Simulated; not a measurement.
Crystal: TlBiSe2.

```
Bi Tl Se
1.0
     2.14116    1.23620    7.58498
    -2.14116    1.23620    7.58498
     0.00000   -2.47240    7.58498
Bi Tl Se
1 1 2
Direct
  0.00000 0.00000 0.00000
  0.50000 0.50000 0.50000
  0.26120 0.26120 0.26120
  0.73880 0.73880 0.73880
```

The cell comes from a database or a generator and needn't be the stable form of this composition.

Base run:

- Program: an electronic-structure code
- Functional: PBE
- Potentials or basis: built-in PAW
- Cutoff: 800 eV
- Density cutoff: 3200 eV
- k mesh: 7 × 7 × 7
- Occupations: fermi-dirac, width 0.05 eV
- Spin: no spin polarisation

Its results: band gap on the k mesh 0.20 eV, direct; pressure 1.0 GPa; largest force 0.098 eV/Å.

Question: The run is repeated on the same cell with these changes: functional from PBE to r2SCAN; cutoff from 800 eV to 500 eV (not typed: the program's choice for these potentials). What comes out?

Answer: Band gap on the k mesh 0.44 eV, direct; pressure 0.0 GPa; largest force 0.011 eV/Å.

r2SCAN gives the wider gap, since meta-GGAs in the generalised Kohn-Sham scheme recover part of the derivative discontinuity.

Caveats: spin-orbit coupling is left out, which as a rule narrows the gap of such compounds by several tenths of an eV; odd divisions of the mesh miss points on the zone boundary, where band edges often lie, so the gap on the mesh can be too wide (some runs); the PAW data sets come from PBE, with cores solved anew for the run's functional, which leaves a small shift of forces and pressure (some runs).

Wall times with 4 atoms in the input: PBE single point, 14 s; r2SCAN band structure, 25 s. They ran on 2 threads of Arm Neoverse V2. Launch command: `dft run input.yaml --threads 2 --pin off --max-ram 5120MiB --backend cpu --events-out ev --progress --plain --runs-dir out`. This isn't a like-for-like benchmark. The hosts were shared, and the program was a development build.
